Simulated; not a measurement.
# Convergence of YOF with the half-step-shifted k-point mesh

Level of theory: DFT PBE, scalar-relativistic, plane waves, PAW.

```
Y O F
1.0
     3.83227    0.00000    0.00000
     0.00000    3.83227    0.00000
     0.00000    0.00000    5.44666
Y O F
2 2 2
Cartesian
  1.9161 0.0000 3.8752
  0.0000 1.9161 1.5715
  0.0000 0.0000 2.7233
  1.9161 1.9161 2.7233
  1.9161 1.9161 0.0000
  0.0000 0.0000 0.0000
```

```json
{
  "plane-wave cutoff": "420 eV",
  "occupation rule": "Gaussian smearing, 0.02 eV",
  "spin treatment": "unpolarised"
}
```

The atoms are held and the half-step-shifted k-point mesh is swept. Energies are extrapolated to zero smearing and count from the reference run, 6×6×4 Γ-centred mesh, Gaussian smearing 0.02 eV. The cell isn't necessarily relaxed at this level. Pressure is positive in compression.

| shifted mesh | ΔE (meV/atom) | P (GPa) | largest change of a force component (eV/Å) | gap on mesh (eV) | irreducible points |
| --- | --- | --- | --- | --- | --- |
| 2×2×2 | -23.7 | 2.28 | 0.018 | 5.654 | 1 |
| 4×4×2 | ? | ? | ? | ? | ? |
| 4×4×4 | 0.03 | 3.02 | 0.000 | 5.419 | 6 |

**Question.** Fill in the withheld rows.

**Answer.** The withheld rows:

| shifted mesh | ΔE (meV/atom) | P (GPa) | largest change of a force component (eV/Å) | gap on mesh (eV) | irreducible points |
| --- | --- | --- | --- | --- | --- |
| 4×4×2 | -0.95 | 3.00 | 0.003 | 5.458 | 3 |

Cost: 3 runs of about 0.053 core-minutes in all, on Intel Xeon Processor @ 2.70GHz (shared hosts).